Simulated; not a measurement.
**SrBrF: input, output and frames of a trajectory**

Level of theory: DFT PBE, scalar-relativistic, plane waves, PAW. The runs took a 420 eV cutoff, a shifted (0.5, 0.5, 0.5 steps) 2×2×2 mesh and Fermi–Dirac smearing (0.02 eV). The mesh is coarse. No spin polarisation.

18 atoms, starting at 1.00 times the perfect crystal's volume (space group P4/nmm, the cell as given, not relaxed at this level); Langevin thermostat at 200 K (friction 0.05 fs⁻¹), fixed cell; 29 steps of 2 fs. The run is short and not equilibrated.

Self-consistency was reached.

Time: 120 s on 4 threads of Arm Neoverse V1 (shared host), peak memory 0.95 GiB.

Command:
```bash
dft run input.yaml --threads 4 --pin off --max-ram 5120MiB --backend cpu --events-out ev --progress --plain --runs-dir out
```

Input:
```yaml
crystal:
  lattice:
    - [-4.22392934, 4.22392934, 0.0]
    - [0.0, 0.0, -7.38159496]
    - [-4.22392934, -8.44785868, 0.0]
  atoms:
    - { symbol: Sr, position: [0.5, 0.18489838, 0.5] }
    - { symbol: Sr, position: [0.8333333333, 0.18489838, 0.1666666667] }
    - { symbol: Sr, position: [0.1666666667, 0.18489838, 0.8333333333] }
    - { symbol: Sr, position: [0.0, 0.81510162, 0.5] }
    - { symbol: Sr, position: [0.3333333333, 0.81510162, 0.1666666667] }
    - { symbol: Sr, position: [0.6666666667, 0.81510162, 0.8333333333] }
    - { symbol: Br, position: [0.0, 0.35104643, 0.5] }
    - { symbol: Br, position: [0.3333333333, 0.35104643, 0.1666666667] }
    - { symbol: Br, position: [0.6666666667, 0.35104643, 0.8333333333] }
    - { symbol: Br, position: [0.5, 0.64895357, 0.5] }
    - { symbol: Br, position: [0.8333333333, 0.64895357, 0.1666666667] }
    - { symbol: Br, position: [0.1666666667, 0.64895357, 0.8333333333] }
    - { symbol: F, position: [0.1666666667, 0.0, 0.3333333333] }
    - { symbol: F, position: [0.5, 0.0, 0.0] }
    - { symbol: F, position: [0.8333333333, 0.0, 0.6666666667] }
    - { symbol: F, position: [0.3333333333, 0.0, 0.6666666667] }
    - { symbol: F, position: [0.6666666667, 0.0, 0.3333333333] }
    - { symbol: F, position: [0.0, 0.0, 0.0] }
basis:
  ecutwfc: 420
kpoints:
  mp_grid: { grid: [2, 2, 2], shift: [0.5, 0.5, 0.5] }
hamiltonian:
  xc: pbe
scf:
  occupations: { method: fermi_dirac, width: 0.02 }
  lower_state_search: "off"
  convergence: { dr2_threshold: 1.0e-07 }
output:
  forces: true
  stress: true
md:
  timestep: 2.0
  n_steps: 29
  ensemble: nvt_langevin
  temperature: 200.0
  initial_velocities: maxwell_boltzmann
  seed: 34584
  friction: 0.05
```

Output (its end):
```
...
SCF converged after 6 iterations
Free energy (F): -42852.824105 eV
Harris-Foulkes:  -42852.824105 eV  (|F-HF|=1.30e-9)
Internal energy: -42852.824105 eV  (E = F + TS)
E sigma→0 (E₀):  -42852.824105 eV
Fermi energy:    7.859097 eV
--- Per-component energies (eV) ---
  E_band       = -760.853410
  E_kinetic    = 3523.063242
  E_local      = -9858.378476  (includes V_loc(G=0)·N_el)
  E_nonlocal   = 2074.837272
  E_hartree    = 3216.333420
  E_xc         = -3118.012146
  E_vxc        = -2223.175166  (∫ρ·V_xc dr)
  E_paw        = -30850.604239  (= ΣΔE_a)
  E_vpaw       = -709.872508  (= ΣTr[D̂ρ^β])
  E_aug_tail   = 0.012387  (compensation charges beyond the density's cutoff)
  E_ewald      = -7840.075564
  E_smearing   = -0.000000  (= −TS)
  E_closure    = -0.000000  (closes the sum)
  Σ components = -42852.824105   (vs F -42852.824105, Δ=0.00e0)
--- Forces (eV/Å), atoms counted from 1 ---
  atom   1  Sr     0.24283426    -0.28030580     0.06891622
  atom   2  Sr     0.09344081    -0.08353254     0.04128721
  atom   3  Sr    -0.11743912     0.42378608    -0.06791200
  atom   4  Sr    -0.13702901     0.52335203    -0.27368529
  atom   5  Sr    -0.32728399     0.28432324    -0.18913277
  atom   6  Sr     0.07055645    -0.56116647     0.22967439
  atom   7  Br    -0.42857418     0.47873586    -0.18892661
  atom   8  Br    -0.22644311    -0.07990995    -0.03557319
  atom   9  Br     0.23916565    -0.04460392    -0.14508676
  atom  10  Br     0.39955851    -0.28516347     0.31676708
  atom  11  Br     0.04646343    -0.04953339     0.03651820
  atom  12  Br    -0.07551605     0.08954704    -0.02643747
  atom  13  F     -0.17035501     0.02684987     0.19147897
  atom  14  F      0.11814373     0.08398821    -0.21303546
  atom  15  F     -0.35434121     0.17519802     0.11563441
  atom  16  F      0.56601978    -0.06189606    -0.34131018
  atom  17  F      0.13334635    -0.32730036     0.08591623
  atom  18  F     -0.07251827    -0.31244376     0.39491386
  max |Σ_I F_I| component: 7.54e-5 eV/Å
--- Stress (GPa, compression-positive) ---
        1.679849      -0.161623       0.090021
       -0.161623       1.698111      -0.139257
        0.090021      -0.139257       1.581343
  P = ⅓ Tr σ = 1.6531 GPa (16.531 kbar)
--- MD trajectory: 29 steps, t = 0.0 → 58.0 fs ---
  final state: T = 239.0 K   F+E_penalty+E_count = -42852.82410501 eV   E_kin = 0.556051 eV
```

Frames along the run (Å, eV/Å; dE is the potential energy from the first frame):

```xyz
18
Lattice="-4.224 4.224 0.000 0.000 0.000 -7.382 -4.224 -8.448 0.000" Properties=species:S:1:pos:R:3:forces:R:3 pbc="T T T" time_fs=0.00 dE_eV=0.0000 T_K=189
Sr   -4.224   -2.112   -1.365    0.000    0.000   -0.041
Sr   -4.224    2.112   -1.365    0.000    0.000   -0.041
Sr   -4.224   -6.336   -1.365    0.000    0.000   -0.041
Sr   -2.112   -4.224   -6.017    0.000    0.000    0.041
Sr   -2.112    0.000   -6.017    0.000    0.000    0.041
Sr   -6.336   -4.224   -6.017    0.000    0.000    0.041
Br   -2.112   -4.224   -2.591    0.000    0.000   -0.076
Br   -2.112    0.000   -2.591    0.000    0.000   -0.076
Br   -6.336   -4.224   -2.591    0.000    0.000   -0.076
Br   -4.224   -2.112   -4.790    0.000    0.000    0.076
Br   -4.224    2.112   -4.790    0.000    0.000    0.076
Br   -4.224   -6.336   -4.790    0.000    0.000    0.076
F    -2.112   -2.112    0.000    0.000    0.000    0.000
F    -2.112    2.112    0.000    0.000    0.000    0.000
F    -6.336   -2.112    0.000    0.000    0.000    0.000
F    -4.224   -4.224    0.000    0.000    0.000    0.000
F    -4.224    0.000    0.000    0.000    0.000    0.000
F     0.000    0.000    0.000    0.000    0.000    0.000
18
Lattice="-4.224 4.224 0.000 0.000 0.000 -7.382 -4.224 -8.448 0.000" Properties=species:S:1:pos:R:3:forces:R:3 pbc="T T T" time_fs=6.00 dE_eV=0.0156 T_K=202
Sr   -4.221   -2.099   -1.367   -0.017   -0.055   -0.087
Sr   -4.231    2.110   -1.367    0.013   -0.007   -0.040
Sr   -4.222   -6.339   -1.355   -0.026    0.072   -0.133
Sr   -2.115   -4.225   -6.019    0.007    0.014    0.027
Sr   -2.103    0.001   -6.020   -0.072   -0.010    0.087
Sr   -6.345   -4.226   -6.034    0.050    0.051    0.078
Br   -2.107   -4.243   -2.589   -0.006    0.080   -0.105
Br   -2.111    0.006   -2.573   -0.015    0.002   -0.143
Br   -6.337   -4.232   -2.589   -0.002   -0.004   -0.069
Br   -4.221   -2.109   -4.803   -0.019   -0.013    0.099
Br   -4.233    2.114   -4.782    0.010    0.002    0.036
Br   -4.223   -6.331   -4.776    0.013   -0.015    0.012
F    -2.140   -2.114   -0.013    0.139    0.004    0.046
F    -2.098    2.112    0.019   -0.079    0.042   -0.041
F    -6.342   -2.101   -0.039    0.015   -0.038    0.160
F    -4.219   -4.208    0.000   -0.045   -0.057    0.009
F    -4.211    0.011    0.002   -0.064    0.012    0.010
F    -0.023    0.011   -0.011    0.098   -0.079    0.054
18
Lattice="-4.224 4.224 0.000 0.000 0.000 -7.382 -4.224 -8.448 0.000" Properties=species:S:1:pos:R:3:forces:R:3 pbc="T T T" time_fs=10.00 dE_eV=0.0387 T_K=195
Sr   -4.225   -2.095   -1.366    0.004   -0.066   -0.125
Sr   -4.236    2.111   -1.371    0.041    0.005   -0.021
Sr   -4.218   -6.343   -1.351   -0.082    0.127   -0.175
Sr   -2.114   -4.226   -6.023   -0.009    0.036    0.029
Sr   -2.101   -0.004   -6.020   -0.095    0.029    0.122
Sr   -6.353   -4.223   -6.044    0.091    0.041    0.113
Br   -2.102   -4.254   -2.590   -0.015    0.126   -0.114
Br   -2.108    0.012   -2.561   -0.032    0.000   -0.178
Br   -6.338   -4.233   -2.588   -0.002   -0.023   -0.053
Br   -4.221   -2.104   -4.810   -0.025   -0.032    0.106
Br   -4.241    2.119   -4.780    0.017   -0.010    0.032
Br   -4.221   -6.331   -4.764    0.025    0.000   -0.018
F    -2.153   -2.111   -0.024    0.204   -0.016    0.078
F    -2.087    2.109    0.043   -0.132    0.090   -0.114
F    -6.346   -2.098   -0.057    0.042   -0.038    0.242
F    -4.215   -4.199   -0.003   -0.066   -0.087    0.024
F    -4.198    0.027    0.003   -0.130   -0.020    0.010
F    -0.036    0.026   -0.006    0.164   -0.164    0.041
18
Lattice="-4.224 4.224 0.000 0.000 0.000 -7.382 -4.224 -8.448 0.000" Properties=species:S:1:pos:R:3:forces:R:3 pbc="T T T" time_fs=16.00 dE_eV=0.0959 T_K=209
Sr   -4.230   -2.090   -1.362    0.079   -0.085   -0.171
Sr   -4.235    2.110   -1.376    0.069    0.034    0.010
Sr   -4.207   -6.343   -1.348   -0.236    0.165   -0.242
Sr   -2.104   -4.228   -6.033   -0.044    0.080    0.061
Sr   -2.098   -0.021   -6.025   -0.078    0.160    0.208
Sr   -6.364   -4.209   -6.054    0.139   -0.038    0.134
Br   -2.090   -4.264   -2.594   -0.027    0.205   -0.111
Br   -2.100    0.014   -2.552   -0.075   -0.002   -0.208
Br   -6.342   -4.227   -2.590    0.031   -0.066   -0.033
Br   -4.230   -2.095   -4.829   -0.019   -0.082    0.144
Br   -4.249    2.132   -4.785    0.036   -0.044    0.060
Br   -4.217   -6.336   -4.753    0.035    0.041   -0.054
F    -2.170   -2.099   -0.021    0.292   -0.106    0.033
F    -2.079    2.109    0.070   -0.151    0.147   -0.202
F    -6.353   -2.090   -0.097    0.121   -0.050    0.400
F    -4.199   -4.199   -0.003   -0.126   -0.064    0.014
F    -4.164    0.045    0.018   -0.302   -0.059   -0.077
F    -0.051    0.041   -0.009    0.255   -0.237    0.033
18
Lattice="-4.224 4.224 0.000 0.000 0.000 -7.382 -4.224 -8.448 0.000" Properties=species:S:1:pos:R:3:forces:R:3 pbc="T T T" time_fs=22.00 dE_eV=0.1588 T_K=182
Sr   -4.231   -2.087   -1.357    0.126   -0.093   -0.212
Sr   -4.228    2.108   -1.381    0.080    0.049    0.025
Sr   -4.199   -6.341   -1.345   -0.390    0.157   -0.300
Sr   -2.096   -4.236   -6.032   -0.081    0.154    0.049
Sr   -2.098   -0.037   -6.029   -0.007    0.280    0.264
Sr   -6.368   -4.189   -6.068    0.134   -0.183    0.170
Br   -2.076   -4.279   -2.601   -0.051    0.280   -0.086
Br   -2.088    0.013   -2.552   -0.121    0.000   -0.219
Br   -6.348   -4.219   -2.594    0.080   -0.109   -0.023
Br   -4.240   -2.086   -4.849    0.007   -0.132    0.183
Br   -4.255    2.140   -4.793    0.050   -0.072    0.094
Br   -4.204   -6.339   -4.743    0.011    0.070   -0.104
F    -2.185   -2.086   -0.017    0.354   -0.216   -0.009
F    -2.087    2.098    0.092   -0.087    0.218   -0.269
F    -6.364   -2.092   -0.121    0.218   -0.013    0.504
F    -4.197   -4.200   -0.003   -0.115   -0.050    0.009
F    -4.140    0.061    0.027   -0.457   -0.116   -0.142
F    -0.047    0.037   -0.022    0.248   -0.224    0.066
18
Lattice="-4.224 4.224 0.000 0.000 0.000 -7.382 -4.224 -8.448 0.000" Properties=species:S:1:pos:R:3:forces:R:3 pbc="T T T" time_fs=26.00 dE_eV=0.1810 T_K=152
Sr   -4.229   -2.083   -1.354    0.109   -0.133   -0.205
Sr   -4.224    2.112   -1.384    0.091    0.029    0.030
Sr   -4.198   -6.345   -1.345   -0.446    0.189   -0.323
Sr   -2.092   -4.240   -6.027   -0.127    0.168    0.019
Sr   -2.101   -0.045   -6.028    0.048    0.326    0.254
Sr   -6.371   -4.179   -6.073    0.141   -0.264    0.185
Br   -2.068   -4.288   -2.603   -0.068    0.309   -0.069
Br   -2.081    0.012   -2.559   -0.155   -0.003   -0.212
Br   -6.356   -4.213   -2.598    0.122   -0.135   -0.032
Br   -4.247   -2.085   -4.860    0.036   -0.146    0.209
Br   -4.261    2.139   -4.798    0.062   -0.076    0.101
Br   -4.194   -6.341   -4.741   -0.022    0.081   -0.114
F    -2.184   -2.088   -0.022    0.354   -0.225   -0.004
F    -2.088    2.092    0.094   -0.080    0.229   -0.273
F    -6.376   -2.104   -0.123    0.292    0.054    0.509
F    -4.209   -4.205    0.002   -0.056   -0.025   -0.017
F    -4.134    0.063    0.031   -0.490   -0.133   -0.176
F    -0.038    0.037   -0.035    0.188   -0.246    0.118
18
Lattice="-4.224 4.224 0.000 0.000 0.000 -7.382 -4.224 -8.448 0.000" Properties=species:S:1:pos:R:3:forces:R:3 pbc="T T T" time_fs=32.00 dE_eV=0.2164 T_K=162
Sr   -4.230   -2.070   -1.354    0.088   -0.245   -0.165
Sr   -4.221    2.122   -1.381    0.105   -0.044    0.027
Sr   -4.199   -6.352   -1.351   -0.497    0.271   -0.315
Sr   -2.086   -4.251   -6.024   -0.208    0.207   -0.021
Sr   -2.096   -0.051   -6.025    0.044    0.340    0.228
Sr   -6.381   -4.167   -6.068    0.186   -0.351    0.177
Br   -2.057   -4.308   -2.601   -0.104    0.372   -0.068
Br   -2.076    0.006   -2.570   -0.181    0.011   -0.193
Br   -6.365   -4.210   -2.593    0.168   -0.155   -0.066
Br   -4.254   -2.084   -4.873    0.080   -0.167    0.240
Br   -4.268    2.139   -4.800    0.075   -0.095    0.103
Br   -4.185   -6.343   -4.740   -0.064    0.088   -0.098
F    -2.186   -2.100   -0.027    0.376   -0.197    0.007
F    -2.097    2.078    0.110   -0.058    0.255   -0.311
F    -6.395   -2.106   -0.114    0.374    0.091    0.477
F    -4.239   -4.218    0.008    0.041    0.027   -0.047
F    -4.125    0.056    0.027   -0.513   -0.121   -0.170
F    -0.021    0.041   -0.053    0.088   -0.288    0.196
18
Lattice="-4.224 4.224 0.000 0.000 0.000 -7.382 -4.224 -8.448 0.000" Properties=species:S:1:pos:R:3:forces:R:3 pbc="T T T" time_fs=36.00 dE_eV=0.2352 T_K=160
Sr   -4.230   -2.062   -1.352    0.105   -0.304   -0.161
Sr   -4.223    2.127   -1.376    0.117   -0.076   -0.005
Sr   -4.202   -6.360   -1.357   -0.486    0.330   -0.283
Sr   -2.085   -4.261   -6.021   -0.242    0.255   -0.058
Sr   -2.092   -0.052   -6.023   -0.002    0.328    0.209
Sr   -6.388   -4.160   -6.064    0.214   -0.402    0.168
Br   -2.055   -4.321   -2.599   -0.132    0.413   -0.089
Br   -2.077    0.005   -2.578   -0.180    0.014   -0.186
Br   -6.367   -4.209   -2.590    0.178   -0.166   -0.082
Br   -4.260   -2.085   -4.880    0.115   -0.163    0.247
Br   -4.272    2.140   -4.801    0.078   -0.113    0.103
Br   -4.185   -6.347   -4.736   -0.072    0.102   -0.107
F    -2.179   -2.103   -0.033    0.342   -0.187    0.030
F    -2.101    2.065    0.117   -0.046    0.295   -0.327
F    -6.389   -2.100   -0.115    0.305    0.091    0.478
F    -4.268   -4.219    0.014    0.140    0.018   -0.066
F    -4.124    0.061    0.008   -0.492   -0.149   -0.084
F    -0.015    0.041   -0.056    0.059   -0.285    0.214
18
Lattice="-4.224 4.224 0.000 0.000 0.000 -7.382 -4.224 -8.448 0.000" Properties=species:S:1:pos:R:3:forces:R:3 pbc="T T T" time_fs=42.00 dE_eV=0.2611 T_K=209
Sr   -4.232   -2.052   -1.349    0.149   -0.369   -0.137
Sr   -4.223    2.130   -1.375    0.119   -0.098   -0.031
Sr   -4.212   -6.370   -1.360   -0.378    0.440   -0.227
Sr   -2.087   -4.271   -6.006   -0.271    0.315   -0.125
Sr   -2.085   -0.049   -6.017   -0.078    0.288    0.138
Sr   -6.397   -4.151   -6.057    0.223   -0.446    0.161
Br   -2.050   -4.338   -2.593   -0.195    0.455   -0.121
Br   -2.074    0.007   -2.587   -0.199    0.012   -0.173
Br   -6.367   -4.210   -2.590    0.191   -0.166   -0.096
Br   -4.267   -2.074   -4.884    0.182   -0.191    0.258
Br   -4.274    2.135   -4.799    0.067   -0.104    0.099
Br   -4.189   -6.355   -4.734   -0.073    0.115   -0.103
F    -2.164   -2.112   -0.047    0.258   -0.133    0.095
F    -2.106    2.060    0.130   -0.044    0.294   -0.356
F    -6.357   -2.095   -0.106    0.077    0.095    0.429
F    -4.310   -4.231    0.033    0.303    0.024   -0.124
F    -4.140    0.075   -0.004   -0.380   -0.215   -0.007
F    -0.013    0.047   -0.078    0.048   -0.315    0.320
18
Lattice="-4.224 4.224 0.000 0.000 0.000 -7.382 -4.224 -8.448 0.000" Properties=species:S:1:pos:R:3:forces:R:3 pbc="T T T" time_fs=48.00 dE_eV=0.2772 T_K=266
Sr   -4.226   -2.054   -1.350    0.173   -0.353   -0.074
Sr   -4.224    2.133   -1.385    0.119   -0.131   -0.007
Sr   -4.227   -6.370   -1.359   -0.253    0.501   -0.193
Sr   -2.095   -4.286   -5.989   -0.239    0.405   -0.182
Sr   -2.077   -0.049   -6.005   -0.171    0.289    0.011
Sr   -6.400   -4.140   -6.056    0.191   -0.521    0.184
Br   -2.040   -4.356   -2.588   -0.274    0.471   -0.130
Br   -2.069    0.018   -2.603   -0.225   -0.020   -0.144
Br   -6.372   -4.214   -2.588    0.221   -0.121   -0.111
Br   -4.276   -2.062   -4.878    0.270   -0.236    0.270
Br   -4.273    2.127   -4.793    0.060   -0.080    0.073
Br   -4.197   -6.357   -4.742   -0.079    0.110   -0.072
F    -2.137   -2.114   -0.061    0.119   -0.077    0.145
F    -2.117    2.061    0.118   -0.036    0.252   -0.307
F    -6.326   -2.103   -0.075   -0.099    0.136    0.276
F    -4.330   -4.236    0.057    0.412    0.018   -0.207
F    -4.173    0.082   -0.009   -0.204   -0.269    0.039
F    -0.008    0.062   -0.101    0.015   -0.375    0.429
18
Lattice="-4.224 4.224 0.000 0.000 0.000 -7.382 -4.224 -8.448 0.000" Properties=species:S:1:pos:R:3:forces:R:3 pbc="T T T" time_fs=52.00 dE_eV=0.2913 T_K=294
Sr   -4.223   -2.058   -1.354    0.195   -0.334   -0.022
Sr   -4.226    2.129   -1.394    0.121   -0.128    0.026
Sr   -4.235   -6.367   -1.361   -0.188    0.522   -0.165
Sr   -2.103   -4.295   -5.980   -0.199    0.455   -0.213
Sr   -2.069   -0.047   -5.996   -0.236    0.278   -0.080
Sr   -6.398   -4.134   -6.055    0.137   -0.552    0.193
Br   -2.030   -4.366   -2.585   -0.336    0.474   -0.150
Br   -2.065    0.028   -2.614   -0.240   -0.050   -0.112
Br   -6.377   -4.218   -2.586    0.241   -0.086   -0.126
Br   -4.282   -2.058   -4.877    0.329   -0.250    0.293
Br   -4.270    2.122   -4.784    0.050   -0.066    0.048
Br   -4.202   -6.354   -4.747   -0.080    0.097   -0.057
F    -2.114   -2.115   -0.070    0.005   -0.031    0.174
F    -2.136    2.070    0.107   -0.001    0.186   -0.267
F    -6.307   -2.106   -0.058   -0.202    0.150    0.190
F    -4.337   -4.235    0.071    0.469   -0.005   -0.266
F    -4.208    0.073   -0.011   -0.046   -0.257    0.055
F    -0.004    0.074   -0.111   -0.019   -0.403    0.478
18
Lattice="-4.224 4.224 0.000 0.000 0.000 -7.382 -4.224 -8.448 0.000" Properties=species:S:1:pos:R:3:forces:R:3 pbc="T T T" time_fs=58.00 dE_eV=0.3278 T_K=239
Sr   -4.217   -2.066   -1.366    0.243   -0.280    0.069
Sr   -4.222    2.120   -1.399    0.093   -0.084    0.041
Sr   -4.247   -6.356   -1.367   -0.117    0.424   -0.068
Sr   -2.113   -4.306   -5.965   -0.137    0.523   -0.274
Sr   -2.054   -0.051   -5.980   -0.327    0.284   -0.189
Sr   -6.396   -4.132   -6.056    0.071   -0.561    0.230
Br   -2.017   -4.377   -2.576   -0.429    0.479   -0.189
Br   -2.060    0.039   -2.635   -0.226   -0.080   -0.036
Br   -6.378   -4.220   -2.581    0.239   -0.045   -0.145
Br   -4.289   -2.048   -4.874    0.400   -0.285    0.317
Br   -4.268    2.110   -4.772    0.046   -0.050    0.037
Br   -4.209   -6.350   -4.757   -0.076    0.090   -0.026
F    -2.082   -2.114   -0.075   -0.170    0.027    0.191
F    -2.171    2.086    0.092    0.118    0.084   -0.213
F    -6.275   -2.111   -0.044   -0.354    0.175    0.116
F    -4.349   -4.227    0.086    0.566   -0.062   -0.341
F    -4.249    0.078   -0.017    0.133   -0.327    0.086
F     0.000    0.078   -0.097   -0.073   -0.312    0.395
```